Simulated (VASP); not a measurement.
# GeSe in VASP: work function with PBEsol

Aim: the work function of GeSe with PBEsol.

Program: VASP 6.6.1. These are calculated values, not measurements. Logs are shortened: lines on timing, memory, paths and dates and some standing lists are left out, and cuts for length are marked.

### Step 1. Starting point

The cell holds a slab with vacuum, 8 atoms: a = 10.790 Å, b = 3.820 Å, c = 19.119 Å, α = 90.00°, β = 90.00°, γ = 90.00°.

### Step 2. Work function, PBEsol

File INCAR:

```
PREC = Accurate
ENCUT = 520
EDIFF = 1E-6
ISMEAR = 0
SIGMA = 0.05
LREAL = F
LASPH = T
NELM = 60
ALGO = Normal
ISIF = 2
LWAVE = F
LCHARG = T
LDIPOL = T
IDIPOL = 3
DIPOL = 0.5 0.5 0.500
GGA = PS
LVHAR = T
LVACPOTAV = T
KPAR = 4
```

File KPOINTS:

```
Automatic mesh
0
Gamma
  2 6 1
```

File POSCAR:

```
GeSe                                    
1.0
   10.7900000000      0.0000000000      0.0000000000
    0.0000000000      3.8200000000      0.0000000000
    0.0000000000      0.0000000000     19.1185600000
  Ge              Se            
     4     4
Direct
     0.0903980520829205    0.7500000000000000    0.5000626553011672
     0.5903980520829204    0.7500000000000000    0.4999373446988324
     0.3793576535016867    0.2500000000000000    0.4675397815175950
     0.8793576535016872    0.2500000000000000    0.5324602184824050
     0.8684269261637373    0.7500000000000000    0.4437240225669071
     0.6618173682516558    0.2500000000000000    0.5801943295768580
     0.1618173682516556    0.2500000000000000    0.4198056704231417
     0.3684269261637370    0.7500000000000000    0.5562759774330932
```

Potentials or basis: VASP PAW PBE potentials, release 64 (Ge_d, Se).

Command:

```console
$ cat potpaw_PBE.64/Ge_d/POTCAR potpaw_PBE.64/Se/POTCAR > POTCAR
$ mpirun -np 8 vasp_std > vasp.out
```

OUTCAR:

```text
PREC = Accurate
   ENCUT = 520
   EDIFF = 1E-6
   ISMEAR = 0
   LREAL = F
   LASPH = T
   NELM = 60
   ISIF = 2
   GGA = PS

 ion  position               nearest neighbor table
   1  0.090  0.750  0.500-   7 2.57   7 2.57   5 2.63
   2  0.590  0.750  0.500-   6 2.57   6 2.57   8 2.63
   3  0.379  0.250  0.468-   7 2.52   8 2.56   8 2.56
   4  0.879  0.250  0.532-   6 2.52   5 2.56   5 2.56
   5  0.868  0.750  0.444-   4 2.56   4 2.56   1 2.63
   6  0.662  0.250  0.580-   4 2.52   2 2.57   2 2.57
   7  0.162  0.250  0.420-   3 2.52   1 2.57   1 2.57
   8  0.368  0.750  0.556-   3 2.56   3 2.56   2 2.63

  LATTYP: Found a simple orthorhombic cell.
 ALAT       =     3.8200000000
 B/A-ratio  =     2.8246073298
 C/A-ratio  =     5.0048586387

  Lattice vectors:

 A1 = (   0.0000000000,  -3.8200000000,   0.0000000000)
 A2 = (  10.7900000000,   0.0000000000,   0.0000000000)
 A3 = (   0.0000000000,   0.0000000000,  19.1185600000)

Analysis of symmetry for initial positions (statically):
=====================================================================
 Subroutine PRICEL returns:
 Original cell was already a primitive cell.

 Routine SETGRP: Setting up the symmetry group for a
 simple orthorhombic supercell.

 Subroutine GETGRP returns: Found  4 space group operations
 (whereof  1 operations were pure point group operations)
 out of a pool of  8 trial point group operations.

The static configuration has the point symmetry C_1 .
 The point group associated with its full space group is C_2v.

Analysis of symmetry for dynamics (positions and initial velocities):
=====================================================================
 Subroutine PRICEL returns:
 Original cell was already a primitive cell.

 Routine SETGRP: Setting up the symmetry group for a
 simple orthorhombic supercell.

 Subroutine GETGRP returns: Found  4 space group operations
 (whereof  1 operations were pure point group operations)
 out of a pool of  8 trial point group operations.

The dynamic configuration has the point symmetry C_1 .
 The point group associated with its full space group is C_2v.

 Subroutine INISYM returns: Found  4 space group operations
 (whereof  1 operations are pure point group operations),
 and found     1 'primitive' translations

----------------------------------------------------------------------------------------

                                     Primitive cell

  volume of cell :     788.0250

  direct lattice vectors                    reciprocal lattice vectors
    10.790000000  0.000000000  0.000000000     0.092678406  0.000000000  0.000000000
     0.000000000  3.820000000  0.000000000     0.000000000  0.261780105  0.000000000
     0.000000000  0.000000000 19.118560000     0.000000000  0.000000000  0.052305195

  length of vectors
    10.790000000  3.820000000 19.118560000     0.092678406  0.261780105  0.052305195

  position of ions in fractional coordinates (direct lattice)
     0.090398052  0.750000000  0.500062655
     0.590398052  0.750000000  0.499937345
     0.379357654  0.250000000  0.467539782
     0.879357654  0.250000000  0.532460218
     0.868426926  0.750000000  0.443724023
     0.661817368  0.250000000  0.580194330
     0.161817368  0.250000000  0.419805670
     0.368426926  0.750000000  0.556275977

  ion indices of the primitive-cell ions
   primitive index   ion index
                 1           1
                 2           2
                 3           3
                 4           4
                 5           5
                 6           6
                 7           7
                 8           8

----------------------------------------------------------------------------------------

 KPOINTS: Automatic mesh

Automatic generation of k-mesh.
 Grid dimensions read from file:
 generate k-points for:    2    6    1

 Generating k-lattice:

  Cartesian coordinates                     Fractional coordinates (reciprocal lattice)
     0.046339203  0.000000000  0.000000000     0.500000000  0.000000000  0.000000000
     0.000000000  0.043630017  0.000000000     0.000000000  0.166666667  0.000000000
     0.000000000  0.000000000  0.052305195     0.000000000  0.000000000  1.000000000

  Length of vectors
     0.046339203  0.043630017  0.052305195

  Shift w.r.t. Gamma in fractional coordinates (k-lattice)
     0.000000000  0.000000000  0.000000000

 Subroutine IBZKPT returns following result:
 ===========================================

 Found      8 irreducible k-points:

 Following reciprocal coordinates:
            Coordinates               Weight
  0.000000  0.000000  0.000000      1.000000
  0.500000  0.000000  0.000000      1.000000
  0.000000  0.166667  0.000000      2.000000
  0.500000  0.166667  0.000000      2.000000
  0.000000  0.333333  0.000000      2.000000
  0.500000  0.333333  0.000000      2.000000
  0.000000  0.500000  0.000000      1.000000
  0.500000  0.500000  0.000000      1.000000
   k-points           NKPTS =      8   k-points in BZ     NKDIM =      8   number of bands    NBANDS=     48
   number of dos      NEDOS =    301   number of ions     NIONS =      8
   total plane-waves  NPLWV = 322560
   dimension x,y,z NGX =    80 NGY =   28 NGZ =  144
   dimension x,y,z NGXF=   160 NGYF=   56 NGZF=  288
   ions per type =               4   4
   NGX,Y,Z   is equivalent  to a cutoff of  12.33, 12.19, 12.52 a.u.
   NGXF,Y,Z  is equivalent  to a cutoff of  24.65, 24.37, 25.04 a.u.
 SYSTEM =  unknown system
   PREC   = accura    normal or accurate (medium, high low for compatibility)
   ISTART =      0    job   : 0-new  1-cont  2-samecut
   ICHARG =      2    charge: 1-file 2-atom 10-const
   ISPIN  =      1    spin polarized calculation?
   LNONCOLLINEAR =      F non collinear calculations
   LSORBIT =      F    spin-orbit coupling
   LASPH  =      T    aspherical Exc in radial PAW
   ENCUT  =  520.0 eV  38.22 Ry    6.18 a.u.  20.06  7.10 35.55*2*pi/ulx,y,z
   NELM   =     60;   NELMIN=  2; NELMDL= -5     # of ELM steps
   EDIFF  = 0.1E-05   stopping-criterion for ELM
   LREAL  =      F    real-space projection
   EDIFFG = 0.1E-04   stopping-criterion for IOM
   NSW    =      0    number of steps for IOM
   IBRION =     -1    ionic relax: 0-MD 1-quasi-New 2-CG
   NFREE  =      0    steps in history (QN), initial steepest desc. (CG)
   ISIF   =      2    stress and relaxation
   ISYM   =      2    0-nonsym 1-usesym 2-fastsym
   POTIM  = 0.5000    time-step for ionic-motion
   TEBEG  =    0.0;   TEEND  =   0.0 temperature during run
   PSTRESS=    0.0 pullay stress
   NELECT =      80.0000    total number of electrons
   NUPDOWN=      -1.0000    fix difference up-down
   EMIN   =  10.00;   EMAX   =-10.00  energy-range for DOS
   EFERMI =   0.00;   METHOD = LEGACY
   ISMEAR =     0;   SIGMA  =   0.05  broadening in eV -4-tet -1-fermi 0-gaus
   EFERMI_NEDOS =   21; number of points for ismear=-14 and -15
   IALGO  =     38    algorithm
   IMIX   =      4    mixing-type and parameters
     AMIX     =   0.40;   BMIX     =  1.00
     AMIX_MAG =   1.60;   BMIX_MAG =  1.00
  volume/ion in A,a.u.               =      98.50       664.73
  Fermi-wavevector in a.u.,A,eV,Ry     =   0.763704  1.443191  7.935505  0.583243
  Thomas-Fermi vector in A             =   1.863444
   LORBIT       =      0    0 simple, 1 ext, 2 COOP (PROOUT), +10 PAW based schemes
   GGA     = PS    functional components
   LHFCALC =     F    Hartree Fock is set to
   AEXX    =    0.0000 exact exchange contribution
   IVDW    =     0    specifies the selected vdW correction
   LEPSILON=     F    determine dielectric tensor
   LRPA    =     F    only Hartree local field effects (RPA)
 non-spin polarized calculation
 Gauss-broadening in eV      SIGMA  =   0.05
  energy-cutoff  :      520.00
  volume of cell :      788.02
 maximum number of plane-waves:     21310
   NGX = 41   NGY = 15   NGZ = 71

 number of electron      80.0000024 magnetization

 dipolmoment           0.000000      0.000000      0.000000 electrons x Angstroem

 Free energy of the ion-electron system (eV)
  ---------------------------------------------------
  ext. energy  EPLUGINS =         0.00000000
  ---------------------------------------------------
  free energy    TOTEN  =       -35.97130225 eV

  energy without entropy =      -35.97130225  energy(sigma->0) =      -35.97130225

 E-fermi :  -3.0360     XC(G=0):  -2.9676

 val. band max:       -3.2753370010   @ k =   0.0000   0.1667   0.0000
 cond. band min:      -1.9515772487   @ k =   0.0000   0.0000   0.0000
 fundamental gap:      1.3237597523
 Fermi energy:        -3.0359898620

 k-point     1 :       0.0000    0.0000    0.0000
  band No.  band energies     occupation
      1     -27.3436      2.00000
      2     -27.3422      2.00000
      3     -27.3397      2.00000
      4     -27.3381      2.00000
      5     -27.3011      2.00000
      6     -27.2955      2.00000
[... 40 lines left out ...]
     47       0.6638      0.00000
     48       1.1719      0.00000

 k-point     2 :       0.5000    0.0000    0.0000
  band No.  band energies     occupation
      1     -27.3429      2.00000
      2     -27.3429      2.00000
      3     -27.3389      2.00000
      4     -27.3389      2.00000
      5     -27.2986      2.00000
      6     -27.2986      2.00000
[... 40 lines left out ...]
     47       0.4901      0.00000
     48       0.4901      0.00000

 k-point     3 :       0.0000    0.1667    0.0000
  band No.  band energies     occupation
      1     -27.3450      2.00000
      2     -27.3442      2.00000
      3     -27.3360      2.00000
      4     -27.3347      2.00000
      5     -27.3014      2.00000
      6     -27.2994      2.00000
[... 244 lines left out ...]
     47       0.8461      0.00000
     48       0.9590      0.00000

 k-point     8 :       0.5000    0.5000    0.0000
  band No.  band energies     occupation
      1     -27.3469      2.00000
      2     -27.3469      2.00000
      3     -27.3280      2.00000
      4     -27.3280      2.00000
      5     -27.3032      2.00000
      6     -27.3032      2.00000
[... 40 lines left out ...]
     47       0.9520      0.00000
     48       0.9520      0.00000

------------------------ aborting loop because EDIFF is reached ----------------------------------------

  FORCE on cell =-STRESS in cart. coord.  units (eV):
  Direction    XX          YY          ZZ          XY          YZ          ZX
  --------------------------------------------------------------------------------------
  -------------------------------------------------------------------------------------
  Total       -0.2128488     -2.3620550     -0.0721383      0.0000000      0.0000000      0.0000000
  in kB       -0.4327548     -4.8024250     -0.1466684      0.0000000      0.0000000      0.0000000
  external PRESSURE =      -1.7939494 kB  Pullay stress =       0.0000000 kB

 VOLUME and BASIS-vectors are now :
 -----------------------------------------------------------------------------
  energy-cutoff  :      520.00
  volume of cell :      788.02
      direct lattice vectors                 reciprocal lattice vectors
    10.790000000  0.000000000  0.000000000     0.092678406  0.000000000  0.000000000
     0.000000000  3.820000000  0.000000000     0.000000000  0.261780105  0.000000000
     0.000000000  0.000000000 19.118560000     0.000000000  0.000000000  0.052305195

 POSITION                                       TOTAL-FORCE (eV/Angst)
 -----------------------------------------------------------------------------------
      0.97539      2.86500      9.56048         0.008026      0.000000      0.007276
      6.37039      2.86500      9.55808         0.008026      0.000000     -0.007276
      4.09327      0.95500      8.93869        -0.005831     -0.000000     -0.012087
      9.48827      0.95500     10.17987        -0.005831     -0.000000      0.012087
      9.37033      2.86500      8.48336        -0.008517     -0.000000      0.006154
      7.14101      0.95500     11.09248         0.006322     -0.000000     -0.010811
      1.74601      0.95500      8.02608         0.006322     -0.000000      0.010811
      3.97533      2.86500     10.63520        -0.008517     -0.000000     -0.006154
 -----------------------------------------------------------------------------------
    total drift:                               -0.003084      0.000000     -0.000006

  FREE ENERGIE OF THE ION-ELECTRON SYSTEM (eV)
  ---------------------------------------------------
  free  energy   TOTEN  =       -35.9713022464 eV

  energy  without entropy=      -35.9713022464  energy(sigma->0) =      -35.97130225

 vacuum level on the upper side and lower side of the slab         2.165         2.165
```

Wall time 1.7 min (8 MPI ranks of Intel Xeon Platinum 8488C (Sapphire Rapids), shared host); peak memory 0.52 GiB.

What came out:

- Free energy: -35.9713 eV
- Largest force: 0.013 eV/Å
- Band gap on the k mesh: 1.32 eV, indirect (least direct gap 1.45 eV)
- Ionisation potential of the upper face: 5.44 eV

Forces on the atoms (eV/Å):
```
Ge   0.008  0.000  0.007
Ge   0.008  0.000 -0.007
Ge  -0.006  0.000 -0.012
Ge  -0.006  0.000  0.012
Se  -0.009  0.000  0.006
Se   0.006  0.000 -0.011
Se   0.006  0.000  0.011
Se  -0.009  0.000 -0.006
```

Levels at points of the mesh, in eV from the valence-band top:
```csv
k point,band 37,band 38,band 39,band 40,band 41,band 42,band 43,band 44
"(0.00, 0.00, 0.00)",-0.88,-0.68,-0.46,-0.13,1.32,1.85,1.98,2.51
"(0.50, 0.00, 0.00)",-1.02,-1.02,-0.39,-0.39,1.54,1.54,2.72,2.72
"(0.00, 0.50, 0.00)",-1.42,-1.36,-0.99,-0.40,2.07,2.15,2.45,2.82
"(0.50, 0.50, 0.00)",-1.17,-1.17,-0.97,-0.97,2.37,2.37,2.53,2.53
```

Caveat: the PAW data sets were made with another functional, which shifts forces and pressure a little.
